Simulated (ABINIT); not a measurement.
# TePb (Fm-3m) in ABINIT: a series of runs

Aim: see how the results for TePb move with the level of theory and the settings. Levels: PBE, RPBE, LDA-VWN. Tasks: band structure, equation of state.

All numbers are computed with ABINIT 10.8.3 (patched build); they aren't measurements. Logs are shortened: lines on timing, memory, paths and dates and some standing lists are left out, and cuts for length are marked. The log counts tension as positive stress, the text compression.

**Measured values to compare with.**

A printed reference work, monograph reports, for a bulk crystal of TePb at 4.2 K: band gap 0.19 eV (direct).

The results are compared with them further down.

## Step 1: The structure

It takes space group Fm-3m (No. 225, cubic). The conventional cell has a = 6.462 Å, b = 6.462 Å, c = 6.462 Å, α = 90.00°, β = 90.00°, γ = 90.00°. Pb (site symmetry m-3m) has 6 Te at 3.23 Å as nearest neighbours. Te (site symmetry m-3m) is surrounded by 6 Pb at 3.23 Å.

## Step 2: Band structure, PBE

Input file run.abi:

```
ndtset 2

pp_dirpath "./"
pseudos "Pb.GGA_PBE-JTH.xml, Te.GGA_PBE-JTH.xml"

acell 4.56932402 4.56932402 4.56932402 Angstrom
rprim
     0.0000000000     0.7071067812     0.7071067812
     0.7071067812     0.0000000000     0.7071067812
     0.7071067812     0.7071067812     0.0000000000
ntypat 2
znucl 82 52
natom 2
typat 1 2
xred
     0.0000000000     0.0000000000     0.0000000000
     0.5000000000     0.5000000000     0.5000000000

ecut 22.0
pawecutdg 44.0

ixc 11

occopt 3
tsmear 0.05 eV

nstep 100

iomode 3
prtwf 0
prteig 0
prtebands 0
prtden1 1
prtvha1 1
prtvclmb1 1
prtpot1 1

kptopt1 1
ngkpt1 7 7 7
nshiftk1 1
shiftk1 0.0 0.0 0.0
nband1 14
tolvrs1 1.0e-9

iscf2 -2
getden2 1
nband2 20
nbdbuf2 4
tolwfr2 1.0e-11
kptopt2 -9
ndivsm2 5
prteig2 1
kptbounds2
     0.0000000000     0.0000000000     0.0000000000
     0.5000000000     0.0000000000     0.5000000000
     0.5000000000     0.2500000000     0.7500000000
     0.3750000000     0.3750000000     0.7500000000
     0.0000000000     0.0000000000     0.0000000000
     0.5000000000     0.5000000000     0.5000000000
     0.6250000000     0.2500000000     0.6250000000
     0.5000000000     0.2500000000     0.7500000000
     0.5000000000     0.5000000000     0.5000000000
     0.3750000000     0.3750000000     0.7500000000
```

Potentials or basis: JTH PAW PBE v2.0.

The run is started by

```
> abinit run.abi > log 2>&1
```

run.abo:

```text
.Version 10.8.3 of ABINIT
 DATASET    1 : space group Fm -3 m (#225); Bravais cF (face-center cubic)
================================================================================
 Values of the parameters that define the memory need for DATASET  1.
     intxc =       0    ionmov =       0      iscf =      17    lmnmax =      18
     lnmax =       6     mgfft =      40  mpssoang =       3    mqgrid =    3001
     natom =       2  nloc_mem =       2    nspden =       1   nspinor =       1
    nsppol =       1      nsym =      48    n1xccc =       1    ntypat =       2
    occopt =       3   xclevel =       2
       mpw =        2258          nfft =       64000          nkpt =          20
 PAW method is used; the additional fine FFT grid is defined by:
   mgfftf=        54    nfftf =    157464
================================================================================
================================================================================

 DATASET    2 : space group Fm -3 m (#225); Bravais cF (face-center cubic)
================================================================================
 Values of the parameters that define the memory need for DATASET  2.
     intxc =       0    ionmov =       0      iscf =      -2    lmnmax =      18
     lnmax =       6     mgfft =      40  mpssoang =       3    mqgrid =    3001
     natom =       2  nloc_mem =       2    nspden =       1   nspinor =       1
    nsppol =       1      nsym =      48    n1xccc =       1    ntypat =       2
    occopt =       3   xclevel =       2
       mpw =        2258          nfft =       64000          nkpt =          87
 PAW method is used; the additional fine FFT grid is defined by:
   mgfftf=        54    nfftf =    157464
================================================================================
================================================================================

--------------------------------------------------------------------------------
------------- Echo of variables that govern the present computation ------------
--------------------------------------------------------------------------------
 -outvars: echo values of preprocessed input variables --------
            acell      8.6347709783E+00  8.6347709783E+00  8.6347709783E+00 Bohr
              amu      2.07200000E+02  1.27600000E+02
             ecut      2.20000000E+01 Hartree
           getden1          0
           getden2          1
             iscf1         17
             iscf2         -2
                       outvar_i_n : Printing only first  50 k-points.
              ixc          11
           jdtset        1    2
                       outvar_i_n : Printing only first  50 k-points.
           kptopt1          1
           kptopt2         -9
         kptrlatt        7    0    0      0    7    0      0    0    7
          kptrlen1     6.04433968E+01
          kptrlen2     3.00000000E+01
            natom           2
            nband1         14
            nband2         20
           nbdbuf1          0
           nbdbuf2          4
           ndtset           2
           ndivsm1          0
           ndivsm2          5
            ngfft          40      40      40
          ngfftdg          54      54      54
             nkpt1         20
             nkpt2         87
            nstep         100
             nsym          48
           ntypat           2
           occopt           3
        pawecutdg      4.40000000E+01 Hartree
         pawxcdev           0
        prtebands           0
           prteig1          0
           prteig2          1
           prtpot1          1
           prtpot2          0
         prtvclmb1          1
         prtvclmb2          0
           prtvha1          1
           prtvha2          0
            prtwf           0
            rprim      0.0000000000E+00  7.0710678120E-01  7.0710678120E-01
                       7.0710678120E-01  0.0000000000E+00  7.0710678120E-01
                       7.0710678120E-01  7.0710678120E-01  0.0000000000E+00
[... 256 lines left out ...]

 getcut: wavevector=  0.0000  0.0000  0.0000  ngfft=  54  54  54
         ecut(hartree)=     44.000   => boxcut(ratio)=   2.09508
--------------------------------------------------------------------------------

================================================================================
 Non-SCF case, kpt    1 (  0.00000  0.00000  0.00000), residuals and eigenvalues=
  2.20E-12  4.17E-12  2.38E-12  4.62E-12  6.06E-12  5.98E-12  6.85E-12  8.37E-12
  7.09E-12  6.27E-12  3.42E-12  7.03E-12  5.85E-12  5.17E-12  7.96E-12  3.39E-12
  6.56E-12  7.97E-12  5.41E-12  8.47E-12
 -6.4702E-01 -6.4702E-01 -6.4682E-01 -6.4682E-01 -6.4682E-01 -4.7452E-01
 -2.3862E-01 -8.2095E-02 -8.2095E-02 -8.2095E-02  1.1993E-01  1.1993E-01
  1.1993E-01  1.8288E-01  1.8288E-01  1.8288E-01  2.4483E-01  2.4671E-01
  2.6773E-01  2.6773E-01
 Non-SCF case, kpt    2 (  0.03571  0.00000  0.03571), residuals and eigenvalues=
  6.64E-12  5.83E-12  4.41E-12  3.48E-12  2.68E-12  7.18E-12  6.16E-12  2.44E-12
  3.47E-12  5.50E-12  4.69E-12  1.46E-12  6.19E-12  3.61E-12  3.05E-12  7.34E-12
[... 671 lines left out ...]
  3.87E-12  9.54E-12  4.24E-12  6.15E-12  5.06E-12  6.29E-12  8.16E-12  5.98E-12
  1.85E-10  3.78E-07  9.27E-06  4.17E-05
 -6.4855E-01 -6.4700E-01 -6.4677E-01 -6.4616E-01 -6.4601E-01 -4.0981E-01
 -3.2907E-01 -1.7894E-01 -1.1268E-01 -1.0379E-01  9.0758E-02  9.6281E-02
  1.6897E-01  1.7773E-01  2.8977E-01  3.0212E-01  3.7773E-01  4.4386E-01
  4.6362E-01  4.8843E-01
 Non-SCF case, kpt   87 (  0.37500  0.37500  0.75000), residuals and eigenvalues=
  5.19E-12  9.72E-12  6.51E-12  5.29E-12  9.41E-12  6.05E-12  4.78E-12  9.67E-12
  9.23E-12  6.72E-12  9.71E-12  7.72E-12  4.59E-12  3.56E-12  8.40E-12  3.57E-12
  6.67E-10  8.12E-07  1.21E-05  1.25E-04
 -6.4868E-01 -6.4694E-01 -6.4684E-01 -6.4611E-01 -6.4598E-01 -4.0931E-01
 -3.2572E-01 -1.8401E-01 -1.1713E-01 -1.0929E-01  9.8892E-02  1.0690E-01
  1.5862E-01  1.8583E-01  2.9995E-01  3.1010E-01  3.8268E-01  4.3466E-01
  4.5812E-01  4.8627E-01

--- !ResultsGS
iteration_state: {dtset: 2, }
comment   : Summary of ground state results
lattice_vectors:
- [  0.0000000,   6.1057051,   6.1057051, ]
- [  6.1057051,   0.0000000,   6.1057051, ]
- [  6.1057051,   6.1057051,   0.0000000, ]
lattice_lengths: [   8.63477,    8.63477,    8.63477, ]
lattice_angles: [ 60.000,  60.000,  60.000, ] # degrees, (23, 13, 12)
lattice_volume:   4.5523692E+02
convergence: {deltae:  0.000E+00, res2:  0.000E+00, residm:  9.998E-12, diffor:  0.000E+00, }
etotal    :  -6.95542292E+01
entropy   :   0.00000000E+00
fermie    :  -1.76914384E-02
cartesian_stress_tensor: null
pressure_GPa: null
xred      :
- [  0.0000E+00,   0.0000E+00,   0.0000E+00, Pb]
- [  5.0000E-01,   5.0000E-01,   5.0000E-01, Te]
cartesian_forces: null
force_length_stats: {min: null, max: null, mean: null, }
...

 Integrated electronic density in atomic spheres:
 ------------------------------------------------
 Atom  Sphere_radius  Integrated_density
    1        2.40264         11.33553624
    2        2.31107          3.13186371

================================================================================

 ----iterations are completed or convergence reached----

 Mean square residual over all n,k,spin=   58.359E-13; max=  99.982E-13
 reduced coordinates (array xred) for    2 atoms
       0.000000000000      0.000000000000      0.000000000000
       0.500000000000      0.500000000000      0.500000000000

 cartesian coordinates (angstrom) at end:
    1      0.00000000000000     0.00000000000000     0.00000000000000
    2      3.23100000004204     3.23100000004204     3.23100000004204
 length scales=  8.634770978332  8.634770978332  8.634770978332 bohr
              =  4.569324020000  4.569324020000  4.569324020000 angstroms
 Eigenvalues (hartree) for nkpt=  87  k points:
 kpt#   1, nband= 20, wtk=  1.00000, kpt=  0.0000  0.0000  0.0000 (reduced coord)
  -0.64702   -0.64702   -0.64682   -0.64682   -0.64682   -0.47452   -0.23862   -0.08210
  -0.08210   -0.08210    0.11993    0.11993    0.11993    0.18288    0.18288    0.18288
   0.24483    0.24671    0.26773    0.26773
 kpt#   2, nband= 20, wtk=  1.00000, kpt=  0.0357  0.0000  0.0357 (reduced coord)
  -0.64704   -0.64702   -0.64682   -0.64680   -0.64680   -0.47398   -0.24048   -0.08295
  -0.08295   -0.07901    0.11043    0.11974    0.11974    0.17884    0.18576    0.18576
   0.25016    0.25017    0.26827    0.27601
 kpt#   3, nband= 20, wtk=  1.00000, kpt=  0.0714  0.0000  0.0714 (reduced coord)
  -0.64709   -0.64700   -0.64683   -0.64677   -0.64677   -0.47237   -0.24559   -0.08543
  -0.08543   -0.07047    0.08828    0.11952    0.11952    0.16945    0.19394    0.19394
   0.25436    0.26347    0.26987    0.30086
 kpt#   4, nband= 20, wtk=  1.00000, kpt=  0.1071  0.0000  0.1071 (reduced coord)
  -0.64718   -0.64698   -0.64686   -0.64671   -0.64671   -0.46970   -0.25284   -0.08930
  -0.08930   -0.05859    0.06257    0.11997    0.11997    0.15828    0.20647    0.20647
   0.25807    0.27255    0.28115    0.33537
 kpt#   5, nband= 20, wtk=  1.00000, kpt=  0.1429  0.0000  0.1429 (reduced coord)
[... 317 lines left out ...]
  -0.10100   -0.08979    0.06709    0.07166    0.14459    0.19597    0.27389    0.29541
   0.37770    0.43331    0.45540    0.48276
 kpt#  85, nband= 20, wtk=  1.00000, kpt=  0.4028  0.4028  0.6944 (reduced coord)
  -0.64839   -0.64708   -0.64670   -0.64622   -0.64604   -0.41121   -0.33252   -0.17001
  -0.10727   -0.09729    0.07993    0.08441    0.16369    0.18170    0.28005    0.29729
   0.37787    0.44320    0.46019    0.48922
 kpt#  86, nband= 20, wtk=  1.00000, kpt=  0.3889  0.3889  0.7222 (reduced coord)
  -0.64855   -0.64700   -0.64677   -0.64616   -0.64601   -0.40981   -0.32907   -0.17894
  -0.11268   -0.10379    0.09076    0.09628    0.16897    0.17773    0.28977    0.30212
   0.37773    0.44386    0.46362    0.48843
 kpt#  87, nband= 20, wtk=  1.00000, kpt=  0.3750  0.3750  0.7500 (reduced coord)
  -0.64868   -0.64694   -0.64684   -0.64611   -0.64598   -0.40931   -0.32572   -0.18401
  -0.11713   -0.10929    0.09889    0.10690    0.15862    0.18583    0.29995    0.31010
   0.38268    0.43466    0.45812    0.48627

== END DATASET(S) ==============================================================
================================================================================

 -outvars: echo values of variables after computation  --------
            acell      8.6347709783E+00  8.6347709783E+00  8.6347709783E+00 Bohr
           etotal1    -6.9554229182E+01
            fcart1    -0.0000000000E+00 -0.0000000000E+00 -0.0000000000E+00
                      -0.0000000000E+00 -0.0000000000E+00 -0.0000000000E+00
            rprim      0.0000000000E+00  7.0710678120E-01  7.0710678120E-01
                       7.0710678120E-01  0.0000000000E+00  7.0710678120E-01
                       7.0710678120E-01  7.0710678120E-01  0.0000000000E+00
           strten1    -7.1608340490E-05 -7.1608340490E-05 -7.1608340490E-05
                       0.0000000000E+00  0.0000000000E+00  0.0000000000E+00
           xangst      0.0000000000E+00  0.0000000000E+00  0.0000000000E+00
                       3.2310000000E+00  3.2310000000E+00  3.2310000000E+00
             xred      0.0000000000E+00  0.0000000000E+00  0.0000000000E+00
                       5.0000000000E-01  5.0000000000E-01  5.0000000000E-01
 Calculation completed.
```

Wall time 1.9 min (1 thread of Arm Neoverse V2, shared host); peak memory 0.17 GiB.

What came out:

- Free energy: -1892.6670 eV
- Pressure: 2.1 GPa
- Band gap along the path: 0.71 eV, direct
- Valence electrons inside the program's atomic spheres: Pb 11.34; Te 3.13

Levels at the corners of the path, in eV from the Fermi level:
```
point  band 7  band 8  band 9  band 10  band 11  band 12  band 13  band 14
    Γ   -6.01   -1.75   -1.75    -1.75     3.74     3.74     3.74     5.46
    X   -7.72   -4.91   -3.21    -3.21     2.90     5.11     5.11     6.29
    W   -8.40   -4.19   -4.19    -0.77     1.27     4.83     4.83     6.54
    K   -8.38   -4.53   -2.71    -2.49     3.17     3.39     4.80     5.54
    Γ   -6.01   -1.75   -1.75    -1.75     3.74     3.74     3.74     5.46
    L   -8.99   -1.29   -1.29    -0.40     0.32     0.85     0.85     8.11
    U   -8.38   -4.53   -2.71    -2.49     3.17     3.39     4.80     5.54
    W   -8.40   -4.19   -4.19    -0.77     1.27     4.83     4.83     6.54
    L   -8.99   -1.29   -1.29    -0.40     0.32     0.85     0.85     8.11
    K   -8.38   -4.53   -2.71    -2.49     3.17     3.39     4.80     5.54
```

Caveat: this odd mesh misses L, where the gap lies, so gap, dielectric constants and Born charges aren't listed; spin-orbit coupling is left out, which moves the levels of the heavy elements.

## Step 3: Equation of state, RPBE

Input file run.abi:

```
# Datasets: one volume each
ndtset 7
getwfk -1
scalecart1 3*0.9795861087
scalecart2 3*0.9864848297
scalecart3 3*0.9932883884
scalecart4 3*1.0000000000
scalecart5 3*1.0066227096
scalecart6 3*1.0131594038
scalecart7 3*1.0196128224

# Pseudopotentials
pp_dirpath "./"
pseudos "Pb.GGA_PBE-JTH.xml, Te.GGA_PBE-JTH.xml"

# Structure
acell 8.6347709725 8.6347709725 8.6347709725
rprim
     0.0000000000     0.7071067812     0.7071067812
     0.7071067812     0.0000000000     0.7071067812
     0.7071067812     0.7071067812     0.0000000000
ntypat 2
znucl 82 52
natom 2
typat 1 2
xred
     0.0000000000     0.0000000000     0.0000000000
     0.5000000000     0.5000000000     0.5000000000

# Plane-wave basis
ecut 17.0
pawecutdg 34.0

# k points
kptopt 1
ngkpt 7 7 7
nshiftk 1
shiftk 0.0 0.0 0.0

# Exchange and correlation
ixc 15

# Bands and occupations
nband 14
occopt 3
tsmear 0.00183747

# SCF cycle
nstep 100
tolvrs 1.0e-9

# Output
iomode 3
prtwf 1
prtden 0
prteig 0
prtebands 0
enunit 1
```

Potentials or basis: JTH PAW PBE v2.0.

The run is started by

```
> abinit run.abi > log 2>&1
```

It took 80 s on 1 thread of Arm Neoverse V2, shared host; peak memory 0.15 GiB.

The run converged. Its results:

| Property | Result |
| --- | --- |
| Equilibrium volume | 36.72 Å³/atom (rough: see the caveat) |
| Bulk modulus | 36 GPa (rough) |

Energy against volume, from the lowest point:
```
volume (Å³/atom)  energy (meV/atom)
          31.706              95.24
          32.380              68.00
          33.055              46.10
          33.730              28.63
          34.404              15.31
          35.079               5.86
          35.753               0.00
```

Caveat: the cutoff is too short for stress, so the log's stress isn't used; pressures at fixed basis lie under the slope of the energies; this odd mesh misses L, where the gap lies, so gap, dielectric constants and Born charges aren't listed; the minimum lies near or beyond the end of the volumes run; the PAW data sets were made with another functional, which shifts forces and pressure a little. The run has no spin-orbit coupling, so splittings on Pb, Te are missing.

[end of part 1 of 2]
